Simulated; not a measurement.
Runs of the program on BaTiO3. The typed cell holds 10 atoms: a = 5.655 Å, b = 5.655 Å, c = 5.670 Å, α = 60.09°, β = 60.09°, γ = 60.00°.

```csv
task,level,U,cell,k mesh,cutoff (eV),points for each segment of the path,hubbard projectors,double counting,gap on the mesh (eV),pressure (GPa),relaxed volume (Å³/atom),largest force (eV/Å)
relaxation of cell and atoms,r2SCAN,-,relaxed,6 × 6 × 6,500,-,-,-,2.87,0.0,13.03,-
single point,PBE,-,as given,10 × 10 × 10,420,-,-,-,0.37,64.7,-,20.28
band structure,PBEsol+U,Ti d U = 5 eV,as given,6 × 6 × 6,420,10,ortho-atomic (the default),fll (the default),0.85,60.8,-,19.92
single point,PBE,-,as given,6 × 6 × 6,250,-,-,-,0.35,65.4,-,20.41
relaxation of cell and atoms,PBE,-,relaxed,6 × 6 × 6,420,-,-,-,2.63,0.0,(a),-
```

Alike in all rows: potentials or basis built-in PAW; no spin polarisation; smearing fermi-dirac 0.05 eV.

Estimate the missing entries.

(a) 13.38.

Caveats: spin-orbit coupling is left out, which moves the levels of the heavy elements; the pressure on the cell as given is tens of GPa (some runs); forces of over 1 eV/Å show positions far from the minimum, so gaps and moduli don't describe the material at rest (some runs); the plane-wave basis is chosen anew once the cell has moved, so the energies of steps on either side of that aren't comparable (some runs); the PAW data sets come from PBE, with cores solved anew for the run's functional, which leaves a small shift of forces and pressure (some runs); the pressure holds a Pulay correction of +78.2 GPa for the finite cutoff (some runs); the cutoff lies under the one recommended for these potentials (some runs).

A k mesh can miss the band edges, and the runs leave out spin-orbit coupling on Ba.

Wall times with 10 atoms in the input: PBEsol+U band structure, 53 s; PBE single point (2 runs), 13 s to 1.9 min each; PBE cell relaxation, 4.4 min; r2SCAN cell relaxation, 10 min. They ran on 4 threads of Arm Neoverse V2. Launch command: `dft run input.yaml --threads 4 --pin off --max-ram 11264MiB --backend cpu --events-out ev --progress --plain --runs-dir out`. Each time covers all that its run computed. The hosts were shared, so the times are rough. The program was a development build.
